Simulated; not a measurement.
MnH2O2 (Pyrochroite):

```
CELL_PARAMETERS angstrom
3.25000 0.00000 0.00000
-1.62500 2.81458 0.00000
0.00000 0.00000 4.48000
ATOMIC_POSITIONS crystal
Mn 0.00000 0.00000 0.00000
O 0.66667 0.33333 0.77400
O 0.33333 0.66667 0.22600
H 0.66667 0.33333 0.55400
H 0.33333 0.66667 0.44600
```

| Item | Value |
| --- | --- |
| Program | unnamed code |
| Task | single point |
| Functional | PBE |
| Potentials or basis | built-in PAW |
| Cutoff | 420 eV (not typed: the program's choice for these potentials) |
| k mesh | 9 × 9 × 6 |
| Occupations | fermi-dirac, width 0.05 eV |
| Spin | collinear spin, ferromagnetic start |
| Starting moments | [4.0, 0.0, 0.0, 0.0, 0.0] μB |

On this cell: pressure 10.9 GPa; largest force 1.323 eV/Å; net moment 5.00 μB per cell; site moments Mn +4.11; O +0.05; H +0.01 μB; band gap on the k mesh 0.28 eV, indirect (least direct gap 0.46 eV).

The same run follows on a disturbed copy (atoms moved at random, drawn with an rms of 0.05 Å):

```
CELL_PARAMETERS angstrom
3.25000 0.00000 0.00000
-1.62500 2.81458 0.00000
0.00000 0.00000 4.48000
ATOMIC_POSITIONS crystal
Mn 0.99706 0.98928 0.99810
O 0.67188 0.34372 0.78461
O 0.34697 0.68300 0.20710
H 0.65635 0.33519 0.54890
H 0.33304 0.66678 0.44588
```

Task: What does the disturbed cell give?

Result: The energy moves by +92.0 meV/atom; pressure 8.4 GPa; largest force 4.594 eV/Å; net moment 5.00 μB per cell; site moments Mn +4.00; O +0.06; H +0.01 μB; band gap on the k mesh none (metal or under the smearing width).

Forces in eV/Å, atoms in the order of the input:
```
Mn   0.020  0.568 -0.088
O   -0.074 -0.324 -4.194
O   -0.118 -0.427  4.573
H    0.137  0.046  2.673
H    0.035  0.137 -2.964
```

Stress tensor (GPa, compression positive):
```
17.37  0.09 -0.61
 0.09 16.98  0.29
-0.61  0.29 -9.16
```

Caveats: a cell with one magnetic atom can't hold antiferromagnetic order, which such compounds often take; odd divisions of the mesh miss points on the zone boundary, where band edges often lie, so the gap on the mesh can be too wide (some runs); forces of over 1 eV/Å show positions far from the minimum, so gaps and moduli don't describe the material at rest (some runs); semilocal functionals often make such compounds metallic where correlation or magnetic order opens a gap, which also shifts bond lengths (some runs).

Of two timed runs behind this (PBE single point; inputs of 5 atoms), the shorter took 7.1 s of wall time and the longer 35 s, on 2 threads of Intel Xeon at 2.7 GHz. Launch command: `dft run input.yaml --threads 2 --pin off --max-ram 5120MiB --backend cpu --events-out ev --progress --plain --runs-dir out`. The hosts were shared, and the program was a development build.
